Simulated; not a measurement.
## Which element?

Cell vectors (Å):

```
3.3836 0.0000 0.0000
0.0000 3.3836 0.0000
0.0000 0.0000 3.3836
```

```csv
atom,a,b,c
Sc,0.5000,0.5000,0.5000
X,0.0000,0.0000,0.0000
```

These are results of PBEsol, all-electron LAPW, scalar-relativistic, not measurements. k mesh 10×10×10, fine mesh 16×16×16, Fermi-Dirac smearing of 0.100 eV, lines of 0.2 eV, Drude damping 0.1 eV.

Independent-particle optical response of a crystal from Kohn-Sham bands on the fine mesh with a Drude term, no local fields or excitons; Cartesian axes as in the cell vectors.

```
Fine mesh              : 16, 16, 16
Line width             : 0.2 eV
Drude damping          : 0.1 eV
Further gaussian width : 0.3 eV
```

```
photon energy (eV)  dielectric imag xx
               0.8               36.98
               1.6                8.72
               2.4                7.84
               3.2                 7.7
                 4                 5.1
               4.8                6.57
               5.6                9.65
               6.4                9.24
               7.2                 4.7
                 8                2.05
               8.8                1.16
               9.6                0.91
              10.4                0.61
              11.2                0.73
                12                0.85
              12.8                0.78
              13.6                0.81
              14.4                0.76
              15.2                0.66
                16                0.67
              16.8                0.75
              17.6                0.92
              18.4                0.81
              19.2                0.79
                20                0.86
              20.8                0.76
              21.6                0.53
              22.4                0.53
              23.2                0.55
                24                0.55
              24.8                0.57
```

Question: All X atoms are one element. Which one was computed?

Answer: Ag; the crystal is ScAg (Pm-3m).

Caveats: filled d bands lie too high at this level, so their transitions start too early; these sums move with the mesh, by several per cent and more for small sheets; spectra summed at the mesh points alone.

The PBEsol band structure behind this (2 atoms in its input) took 61 s on one thread of Intel Xeon Platinum 8488C (Sapphire Rapids), with a peak memory of 0.48 GiB. Launch command: `dft run input.yaml --threads 1 --pin off --max-ram 3072MiB --backend cpu --events-out ev --progress --plain --runs-dir out`. The host was shared, and the program was a development build.
